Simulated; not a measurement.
# W2C: normal modes, part 3 of 4

The task, for W2C: relax the cell and get the zone-centre phonons.

DFT PBE, scalar-relativistic, plane waves, PAW. The steps go on from the part before.

## 4. Changing settings: symmetry.detect false, mp_grid.grid [10, 10, 6]

Input file input.yaml:

```yaml
crystal:
  lattice:
    - [5.2426898086, 0.0, 0.0]
    - [-2.6213449043, 4.5403025584, 0.0]
    - [0.0, 0.0, 4.7763708775]
  atoms:
    - { symbol: W, position: [0.6680229803, 0.6680229803, 0.2477764535] }
    - { symbol: W, position: [0.3319770197, 0.3319770197, 0.7522235465] }
    - { symbol: W, position: [0.0, 0.3319770197, 0.2477764535] }
    - { symbol: W, position: [0.3319770197, 0.0, 0.2477764535] }
    - { symbol: W, position: [0.6680229803, 0.0, 0.7522235465] }
    - { symbol: W, position: [0.0, 0.6680229803, 0.7522235465] }
    - { symbol: C, position: [0.0, 0.0, 0.0] }
    - { symbol: C, position: [0.6666666667, 0.3333333333, 0.5] }
    - { symbol: C, position: [0.3333333333, 0.6666666667, 0.5] }
  symmetry: { detect: false }
basis:
  ecutwfc: 420
kpoints:
  mp_grid: { grid: [10, 10, 6] }
hamiltonian:
  xc: pbe
scf:
  occupations: { method: gaussian, width: 0.1 }
output:
  forces: true
  eigenvalues: true
  stress: true
```

On the command line:

```console
$ dft run input.yaml --threads 2 --pin off --max-ram 5120MiB --backend cpu --events-out ev --progress --plain --runs-dir out
```

The program printed (excerpt; [...] marks lines left out):

```text
Warning: RAYON_NUM_THREADS=2 ignored (pool sized by the plan → 2); use --threads N
[...]
Pseudopotentials: kind: paw
Pseudopotential: W, paw, valence charge 14, recommended cutoff 420 eV (normal), W.paw
Pseudopotential: C, paw, valence charge 4, recommended cutoff 420 eV (normal), C.paw
Functional definition: PBE
[...]
Crystal: 9 atoms, lattice volume = 113.694 Å³
[...]
  atom   5  W      0.01576823    -0.00000021    -0.03833698
  atom   6  W     -0.00788393     0.01365584    -0.03833703
  atom   7  C      0.00000009    -0.00000012     0.00000006
  atom   8  C      0.00000007     0.00000025    -0.00000002
[...]
--- Stress (GPa, compression-positive) ---
        0.175701       0.000000      -0.000001
        0.000000       0.175700       0.000000
       -0.000000       0.000000      -0.313295
  P = ⅓ Tr σ = 0.0127 GPa (0.127 kbar)
--- Band table (eV; the first three rows and the last of 304) ---
[...]
```

Run time: 3 min. Hardware: 2 threads of Intel Xeon at 2.50GHz (Skylake/Cascade Lake), shared host; peak memory 1.4 GiB.

| run | ending | energy change | pressure (GPa) | gap (eV) | force (eV/Å) | cycles | time |
| --- | --- | --- | --- | --- | --- | --- | --- |
| step 3 | converged | 0 | 0.0 | 0.00 | 0.00 | - | 7.3 min |
| variant | converged | +0.5 meV/atom | 0.0 | 0.00 | 0.04 | 6 | 3 min |

Changing the use of symmetry and k-point mesh moves the energy by +0.5 meV/atom, and the largest force goes from 0.00 to 0.04 eV/Å. Sampling errors of the energy have no fixed sign.

## 5. The reference: the undisturbed cell on the scan's mesh

Input file input.yaml:

```yaml
crystal:
  lattice:
    - [5.2426898086, 0.0, 0.0]
    - [-2.6213449043, 4.5403025584, 0.0]
    - [0.0, 0.0, 4.7763708775]
  atoms:
    - { symbol: W, position: [0.6680229803, 0.6680229803, 0.2477764535] }
    - { symbol: W, position: [0.3319770197, 0.3319770197, 0.7522235465] }
    - { symbol: W, position: [0.0, 0.3319770197, 0.2477764535] }
    - { symbol: W, position: [0.3319770197, 0.0, 0.2477764535] }
    - { symbol: W, position: [0.6680229803, 0.0, 0.7522235465] }
    - { symbol: W, position: [0.0, 0.6680229803, 0.7522235465] }
    - { symbol: C, position: [0.0, 0.0, 0.0] }
    - { symbol: C, position: [0.6666666667, 0.3333333333, 0.5] }
    - { symbol: C, position: [0.3333333333, 0.6666666667, 0.5] }
basis:
  ecutwfc: 420
kpoints:
  mp_grid: { grid: [12, 12, 8] }
hamiltonian:
  xc: pbe
scf:
  occupations: { method: gaussian, width: 0.15 }
output:
  forces: true
  stress: true
  eigenvalues: true
  write_density: true
  write_potential: true
  elf: true
  volumetric_format: npy
```

On the command line:

```console
$ dft run input.yaml --threads 2 --pin off --max-ram 5120MiB --backend cpu --events-out ev --progress --plain --runs-dir out
```

The program printed:

```text
Warning: RAYON_NUM_THREADS=2 ignored (pool sized by the plan → 2); use --threads N
Engine: dft, x86_64-unknown-linux-gnu
Pseudopotentials: kind: paw
Pseudopotential: W, paw, valence charge 14, recommended cutoff 420 eV (normal), W.paw
Pseudopotential: C, paw, valence charge 4, recommended cutoff 420 eV (normal), C.paw
Functional definition: PBE
  parameter kappa = 0.804
  parameter beta = 0.06672455060314922
  exchange = pbe_x(kappa = kappa, mu = beta*pi^2/3)
  correlation = pbe_c(beta = beta)
Crystal: 9 atoms, lattice volume = 113.694 Å³
Basis set: ecut = 420 eV, 2241 PW (Γ), exchange–correlation on 72×72×64 points (8 copies of the dense FFT grid, shifted against one another)
Bands: 58, of which v1, the nominal top of the filled ones, is band 48 counted from 1 (47 counted from 0)
Symmetry: 12 space group operations
Space group: P-31m (ITA 162), of the structure as read, at distance tolerance 4.8e-5 Å
k-points: 131 of 1152
Non-local potential: W, projectors of the file, l = 0: 3, l = 1: 2, l = 2: 2, l = 3: 1
Non-local potential: C, projectors of the file, l = 0: 2, l = 1: 2, l = 2: 1
PAW form: soft (Blöchl's): semilocal exchange-correlation on the pseudo side does not see the compensation charge
PAW one-centre angular grid: W, 590 points (default); XC on 64 Gauss nodes
PAW one-centre angular grid: C, 110 points (default); XC on 64 Gauss nodes
Initial density: superposition of atomic densities (neutral atoms: chi_scale 0, normalization atom), corrected by the library's trained network
Initial wavefunctions: pseudopotential atomic-orbital guess
Functional: x = pbe(κ = 0.804, μ = 0.2195149727645171), c = pbe(β = 0.06672455060314922)
SCF iter   1: F=—  HF=-63061.941964 eV  |F-HF|=—  |Δ(HF+E_count)|=         —  Δρ=6.02e-3  dr2=2.12e-2  ethr=1.77e-3  ⟨swp⟩=5.0  Hψ=28271  notcnv=0
preconditioner: auto → Kerker (q_TF=auto, 2.652 Å⁻¹)  [metal: Δε(μ)=0.002 eV  Ē_g=6.984 eV  σ=0.150 eV  W_gap=0.01  n_scr=28 (ndim 8)  ℏωp=24.1 eV  f_vac=0.000  D(μ)=5.39/eV (n_scr^D=46)]
SCF iter   2: F=—  HF=-63061.942748 eV  |F-HF|=—  |Δ(HF+E_count)|=   7.84e-4  Δρ=3.38e-3  dr2=6.19e-3  ethr=2.21e-5  ⟨swp⟩=2.2  Hψ=11281  notcnv=0
SCF iter   3: F=—  HF=-63061.944167 eV  |F-HF|=—  |Δ(HF+E_count)|=   1.42e-3  Δρ=4.41e-4  dr2=1.76e-4  ethr=6.45e-6  ⟨swp⟩=2.0  Hψ=9953  notcnv=0
SCF iter   4: F=—  HF=-63061.944181 eV  |F-HF|=—  |Δ(HF+E_count)|=   1.44e-5  Δρ=7.49e-5  dr2=8.78e-6  ethr=1.83e-7  ⟨swp⟩=2.0  Hψ=10228  notcnv=0
SCF iter   5: F=—  HF=-63061.944148 eV  |F-HF|=—  |Δ(HF+E_count)|=   3.33e-5  Δρ=1.83e-5  dr2=4.32e-7  ethr=9.14e-9  ⟨swp⟩=2.0  Hψ=9752  notcnv=0
SCF iter   6: F=-63061.944148 eV  HF=-63061.944148 eV  |F-HF|=1.91e-9  |Δ(HF+E_count)|=   2.58e-8  Δρ=3.13e-6  dr2=9.85e-9  ethr=1.04e-10  ⟨swp⟩=14.2  Hψ=52644  notcnv=0
SCF 1 converged in 6 iterations: F = -63061.944148 eV  dr2 = 9.85e-9
SCF converged after 6 iterations
Free energy (F): -63061.944148 eV
Harris-Foulkes:  -63061.944148 eV  (|F-HF|=1.91e-9)
Internal energy: -63061.883374 eV  (E = F + TS)
E sigma→0 (E₀):  -63061.913761 eV
Entropy (-TS):   -0.060774 eV (-6.753 meV/atom)
Fermi energy:    21.278693 eV
--- Per-component energies (eV) ---
  E_band       = -501.673633
  E_kinetic    = 2977.840669
  E_local      = -4040.802422  (includes V_loc(G=0)·N_el)
  E_nonlocal   = 80.029615
  E_hartree    = 1433.614906
  E_xc         = -1749.433946
  E_vxc        = -1616.305768  (∫ρ·V_xc dr)
  E_paw        = -51671.893705  (= ΣΔE_a)
  E_vpaw       = -769.665134  (= ΣTr[D̂ρ^β])
  E_aug_tail   = -0.000349  (compensation charges beyond the density's cutoff)
  E_ewald      = -10091.238141
  E_smearing   = -0.060774  (= −TS)
  E_closure    = 0.000000  (closes the sum)
  Σ components = -63061.944148   (vs F -63061.944148, Δ=0.00e0)
--- Forces (eV/Å), atoms counted from 1 ---
  atom   1  W     -0.00228512    -0.00395795     0.00353375
  atom   2  W      0.00228512     0.00395795    -0.00353375
  atom   3  W     -0.00228512     0.00395795     0.00353375
  atom   4  W      0.00457025    -0.00000000     0.00353375
  atom   5  W     -0.00457025     0.00000000    -0.00353375
  atom   6  W      0.00228512    -0.00395795    -0.00353375
  atom   7  C      0.00000000     0.00000000     0.00000000
  atom   8  C      0.00000000     0.00000000     0.00000000
  atom   9  C     -0.00000000    -0.00000000     0.00000000
  max |Σ_I F_I| component: 5.20e-18 eV/Å
--- Stress (GPa, compression-positive) ---
        0.010125       0.000000       0.000000
        0.000000       0.010125       0.000000
        0.000000       0.000000       0.040859
  P = ⅓ Tr σ = 0.0204 GPa (0.204 kbar)
--- Band table (eV; the first three rows and the last of 131) ---
  k-point 0: bands = ["-53.2800", "-53.2116", "-53.2085", "-53.2085", "-53.2071", "-53.2071", "-18.1496", "-17.8237", "-17.7166", "-17.7166", "-17.7003", "-17.7003", "-17.6481", "-17.5724", "-17.5378", "-17.4947", "-17.4947", "-17.4742", "-17.4742", "-17.2504", "-17.2504", "-17.1576", "-17.1576", "-17.0862", "6.4923", "8.8947", "9.6372", "12.8879", "14.5468", "14.5468", "14.8564", "14.8564", "15.2667", "15.5193", "15.5193", "16.0700", "16.3602", "17.3558", "17.8493", "17.8493", "18.9686", "18.9686", "19.2846", "19.6809", "20.1090", "20.1090", "20.1314", "20.1314", "20.6822", "20.6822", "21.5494", "22.6618", "22.6618", "23.4949", "23.6413", "23.6413", "23.7913", "23.7913"]
  k-point 1: bands = ["-53.2775", "-53.2143", "-53.2085", "-53.2085", "-53.2071", "-53.2071", "-18.1232", "-17.8132", "-17.8029", "-17.8029", "-17.6347", "-17.6347", "-17.6337", "-17.5885", "-17.5488", "-17.5377", "-17.5377", "-17.4185", "-17.4185", "-17.2417", "-17.2417", "-17.1559", "-17.1559", "-17.1154", "6.6002", "8.9077", "9.5028", "12.9700", "14.0551", "14.0551", "15.1928", "15.2910", "15.2910", "15.5492", "15.5492", "16.0145", "16.5143", "17.4759", "17.9585", "17.9585", "18.8755", "18.8755", "19.1624", "19.6062", "19.6735", "19.6735", "20.5593", "20.5593", "20.9607", "20.9607", "21.4160", "22.6334", "22.6334", "23.0402", "23.6186", "23.6186", "23.7771", "23.7771"]
  k-point 2: bands = ["-53.2701", "-53.2217", "-53.2086", "-53.2086", "-53.2070", "-53.2070", "-18.0491", "-17.8843", "-17.8843", "-17.7833", "-17.6578", "-17.6578", "-17.6384", "-17.5885", "-17.5802", "-17.5006", "-17.5006", "-17.3710", "-17.3710", "-17.2254", "-17.2254", "-17.1954", "-17.1466", "-17.1466", "6.9087", "8.9394", "9.1354", "13.1813", "13.5583", "13.5583", "15.0068", "15.2198", "15.2198", "15.8981", "16.0760", "16.0760", "16.9446", "17.7788", "18.1979", "18.1979", "18.6956", "18.6956", "18.9119", "19.3072", "19.3072", "19.4176", "20.8676", "21.1005", "21.1005", "21.4903", "21.4903", "22.2009", "22.5854", "22.5854", "23.3839", "23.3839", "23.7735", "23.7735"]
  k-point 130: bands = ["-53.2402", "-53.2381", "-53.2381", "-53.2023", "-53.2022", "-53.2022", "-18.0215", "-17.8265", "-17.8265", "-17.7478", "-17.7478", "-17.6945", "-17.6945", "-17.6164", "-17.4861", "-17.4758", "-17.3979", "-17.3979", "-17.3504", "-17.3504", "-17.2973", "-17.2557", "-17.1123", "-17.1123", "8.1722", "8.4287", "8.4287", "13.0892", "13.0892", "13.6122", "15.2497", "15.2497", "15.3990", "15.9590", "16.2394", "16.2394", "16.8108", "16.8108", "17.3267", "17.4148", "18.0020", "18.0020", "18.8429", "18.8429", "18.8858", "21.5158", "21.5158", "21.9219", "21.9504", "22.2387", "22.2387", "22.5809", "22.5809", "22.9012", "23.8869", "23.8869", "23.9548", "23.9877"]
```

Run time: 82 s. Hardware: 2 threads of Intel Xeon at 2.50GHz (Skylake/Cascade Lake), shared host; peak memory 0.82 GiB.

Density in a lattice plane of the grid's cell (edges 5.24 and 4.78 Å, at 0.000 of the third edge), which holds W and C.

Values in e/Å³, 10 rows by 12 columns:
```
1.46 1.09 0.51 0.29 0.25 0.29 0.50 1.58 2.64 1.63 0.77 1.14
0.53 0.46 0.34 0.26 0.23 0.30 1.13 4.62 4.66 4.69 1.24 0.51
0.24 0.26 0.28 0.25 0.22 0.27 1.04 4.55 4.79 4.65 1.15 0.29
0.16 0.19 0.23 0.24 0.23 0.25 0.42 1.42 2.46 1.51 0.43 0.20
0.14 0.17 0.24 0.31 0.34 0.31 0.31 0.31 0.34 0.31 0.24 0.17
0.16 0.20 0.43 1.51 2.46 1.42 0.42 0.25 0.23 0.24 0.23 0.19
0.24 0.29 1.15 4.65 4.79 4.55 1.04 0.27 0.22 0.25 0.28 0.26
0.53 0.51 1.24 4.69 4.66 4.62 1.13 0.30 0.23 0.26 0.34 0.46
1.46 1.14 0.77 1.63 2.64 1.58 0.50 0.29 0.25 0.29 0.51 1.09
1.75 1.59 0.70 0.39 0.37 0.35 0.33 0.35 0.37 0.39 0.70 1.59
```
Columns run along the first of these edges and rows up along the second, over one cell in 12 and 10 even steps from the bottom left corner. Atoms in the plane (fractional): W at (0.33, 0.25), W at (0.67, 0.75), C at (0.00, 0.00).

ELF in the same plane.

Ten even steps from ' ' (0.01) to '@' (0.74):
```
::++%%@@%%**======++**++==----======--==##@@%%++
%%@@@@@@##++==++******====++##%%%%%%**====##@@@@
@@@@%%##++====++****++--==##@@%%##%%@@##====##@@
####**++======++++++==--++%%%%--  --%%%%++--==**
==========++++++++==--::++%%%%==..--%%%%++::--==
------==++++++++==--::..--##@@@@##%%@@##==::::--
----==++******++==--::::::--**%%%%%%##++--::----
----==++****++==--------::::::--====------------
----====++==--::::::::------::::::::--==++====--
--------------====--::::::--------==++****++==--
------::--++##%%%%%%**--::::::--==++******++==--
----::::==##@@%%##@@@@##--..::--==++++++++==----
====--::++%%%%--..==%%%%++::--==++++++++========
##**==--++%%%%--  --%%%%++--==++++++======++**##
@@@@##====##@@%%##%%@@##==--++****++====++##%%@@
%%@@@@##====**%%%%%%##++====******++==++##@@@@@@
::++%%@@##==--======----==++**++======**%%@@%%++
  ..##@@%%++--::::--==++++++==--::::--++%%@@##..
```
Columns run along the first of these edges and rows up along the second, over one cell in 24 and 18 even steps from the bottom left corner. Atoms in the plane (fractional): W at (0.33, 0.25), W at (0.67, 0.75), C at (0.00, 0.00).

Both are smooth fields of the valence electrons: close to the nuclei they are not physical.

Maxima of ELF outside the ion cores: 0.77 in the shell around C, 0.7 Å from C; 0.52 between the atoms, 1.6 Å from W.

Reference values: F = -63061.9441 eV; pressure 0.02 GPa; largest force 0.006 eV/Å; gap on the mesh none (metal).

## 6. Variant: xc_grid 4

input.yaml, as its differences from that of step 5:

```diff
@@ -17,2 +17,3 @@
   ecutwfc: 420
+  xc_grid: 4
 kpoints:
@@ -25,7 +26,3 @@
   forces: true
+  eigenvalues: true
   stress: true
-  eigenvalues: true
-  write_density: true
-  write_potential: true
-  elf: true
-  volumetric_format: npy
```

On the command line:

```console
$ dft run input.yaml --threads 2 --pin off --max-ram 5120MiB --backend cpu --events-out ev --progress --plain --runs-dir out
```

The program printed (excerpt; [...] marks lines left out):

```text
Warning: RAYON_NUM_THREADS=2 ignored (pool sized by the plan → 2); use --threads N
[...]
Pseudopotentials: kind: paw
Pseudopotential: W, paw, valence charge 14, recommended cutoff 420 eV (normal), W.paw
Pseudopotential: C, paw, valence charge 4, recommended cutoff 420 eV (normal), C.paw
Functional definition: PBE
[...]
Crystal: 9 atoms, lattice volume = 113.694 Å³
[...]
  atom   5  W     -0.00457017     0.00000000    -0.00353208
  atom   6  W      0.00228508    -0.00395788    -0.00353208
  atom   7  C      0.00000000     0.00000000     0.00000000
  atom   8  C      0.00000000     0.00000000     0.00000000
[...]
--- Stress (GPa, compression-positive) ---
        0.010173      -0.000000       0.000000
        0.000000       0.010173       0.000000
        0.000000       0.000000       0.040909
  P = ⅓ Tr σ = 0.0204 GPa (0.204 kbar)
--- Band table (eV; the first three rows and the last of 131) ---
[...]
```

It took 69 s on 2 threads of Intel Xeon at 2.50GHz (Skylake/Cascade Lake), shared host; peak memory 0.91 GiB.

| run | ending | energy change | pressure (GPa) | gap (eV) | force (eV/Å) | cycles | time |
| --- | --- | --- | --- | --- | --- | --- | --- |
| step 5 | converged | 0 | 0.0 | 0.00 | 0.01 | 6 | 82 s |
| variant | converged | 0.0 meV/atom | 0.0 | 0.00 | 0.01 | 6 | 69 s |

Changing the numerical grids hardly moves the energy: 0.0 meV/atom.

(Continued in part 4 of 4.)
